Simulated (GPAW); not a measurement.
BaFeO3:

```
CELL_PARAMETERS angstrom
4.02000 0.00000 0.00000
0.00000 4.02000 0.00000
0.00000 0.00000 4.02000
ATOMIC_POSITIONS crystal
Ba 0.00000 0.00000 0.00000
Fe 0.50000 0.50000 0.50000
O 0.50000 0.00000 0.50000
O 0.00000 0.50000 0.50000
O 0.50000 0.50000 0.00000
```

Base run:

```yaml
Program: GPAW 26.7.0
Functional: PBEsol
Potentials_or_basis: PAW data sets generated in the run's folder for this functional
Cutoff: 800 eV
Basis: pw
k_mesh: 6 × 6 × 6
Occupations: fermi-dirac, width 0.05 eV
Spin: collinear spin, ferromagnetic start
Starting_moments: "[0.0, 3.0, 0.0, 0.0, 0.0] μB"
Hubbard_terms: Fe d U = 6 eV
```

Its results: pressure -2.9 GPa; net moment 4.30 μB per cell; site moments Ba -0.00; Fe +4.14; O +0.02 μB.

Task: The run is repeated on the same cell with these changes: hubbard terms from Fe d U = 6 eV to none. What comes out?

Result: Pressure -10.5 GPa; net moment 3.84 μB per cell; site moments Ba +0.01; Fe +3.11; O +0.13 μB.

Caveats: a cell with one magnetic atom can't hold antiferromagnetic order, which such compounds often take.

Not every run made on this cell is shown here.

Wall time of the runs with 5 atoms in the input: PBEsol band structure, 3.6 min; PBEsol+U band structure, 3.8 min. They ran on one thread of Intel Xeon 6975P-C (Granite Rapids). Each time covers all that its run computed. The hosts were shared with other jobs, which can slow a run.
